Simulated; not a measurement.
## Formation energy of LaThN2

Computed with an electronic-structure code (plane waves, PAW, 420 eV cutoff): LDA, scalar-relativistic, no spin polarisation, Γ-centred 10×10×10 mesh, 0.05 eV Gaussian smearing; PAW files: the program's generated set soft_2.

The chain of runs began from a structure of the Materials Project database, expanded in volume; all values here are this work's own. Such entries can be computed or ordered models and not known phases.

The structure is trigonal, space group R-3m (No. 166). The conventional cell has a = 3.646 Å, b = 3.646 Å, c = 17.866 Å, α = 90.00°, β = 90.00°, γ = 120.00°. La (site symmetry -3m) is surrounded by 6 N at 2.66 Å. Around N (site symmetry 3m) lie 3 Th at 2.50 Å and 3 La at 2.66 Å. Th (site symmetry -3m) has 6 N at 2.50 Å as nearest neighbours. (Shells end 15 % past the nearest neighbour.)

The elements were computed in their standard states (gases as isolated molecules) with the same datasets, cutoff and functional (metals past bismuth relaxed, though not below 94.5 % of their measured volumes, the rest of the way estimated from pressure and bulk modulus). Total energies depend on the potentials used, so only differences within one code and one set of settings carry meaning.

Energy of the relaxed cell (4 atoms, smearing extrapolated to zero): -19702.723 eV. Elements, in eV/atom: La -6076.148, N -373.576, Th -12872.385.

**Question.** What is the formation energy?

**Answer.** [-19702.723 − (1 × -6076.148 + 2 × -373.576 + 1 × -12872.385)] / 4 = -1.76 eV/atom, or -170 kJ per mole of atoms.

The value is for 0 K, without zero-point energy and without any correction for the binding of gas molecules. The functional's error in the binding of N₂ enters directly. A negative value shows stability against the elements alone, not against other compounds or structures.

With 33 valence electrons in the calculation's cell and no magnetic order, the bands, two electrons each, can't all be full or empty: band theory demands a metal. (Only strong correlation, outside this picture, could make a Mott insulator of it.) A formal count (La³⁺, N³⁻, Th⁴⁺) leaves 1 electron a formula unit beyond the anions' closed shells. It goes into the bands above the anion p states, which fits the metal found.

These numbers lack spin–orbit coupling. Spin polarisation wasn't tried.

Run time: the LDA single point behind this (4 atoms in its input) took 22 s of wall time on 4 threads of Arm Neoverse N1. Launch command: `dft run input.yaml --threads 4 --pin off --max-ram 4096MiB --backend cpu --events-out ev --progress --plain --runs-dir out`. The host was shared, and the program was a development build.
